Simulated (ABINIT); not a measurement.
Crystal: TiRh.

```
Rh Ti
1.0
     2.98800    0.00000    0.00000
     0.00000    2.98800    0.00000
     0.00000    0.00000    3.35000
Rh Ti
1 1
Cartesian
  0.0000 0.0000 0.0000
  1.4940 1.4940 1.6750
```

Base run:

| Quantity | Value |
| --- | --- |
| Program | ABINIT 10.8.3 (patched build) |
| Functional | r2SCAN |
| Potentials or basis | JTH PAW PBE v2.0 |
| Cutoff | 517 eV |
| k mesh | 9 × 9 × 8 |
| Occupations | fermi-dirac, width 0.05 eV |
| Spin | no spin polarisation |

Its results: band gap on the k mesh none (metal or under the smearing width); pressure -3.2 GPa.

Q: After a change of settings the same cell gave: band gap on the k mesh none (metal or under the smearing width); pressure 4.5 GPa. Which change was it?
A. functional from r2SCAN to PW91
B. functional from r2SCAN to revPBE
C. functional from r2SCAN to RPBE
D. functional from r2SCAN to AM05

A: C.

Caveats: the PAW data sets were made with another functional, which shifts forces and pressure a little.

Run times: 11 timed runs behind this (inputs of 2 atoms) took 43 s to 2.9 min of wall time each (median 49 s), on one thread of Arm Neoverse V2. Of these: PBE single point, 43 s; SCAN single point, 2.9 min. Each time covers all that its run computed. The hosts were shared, so the times are rough.
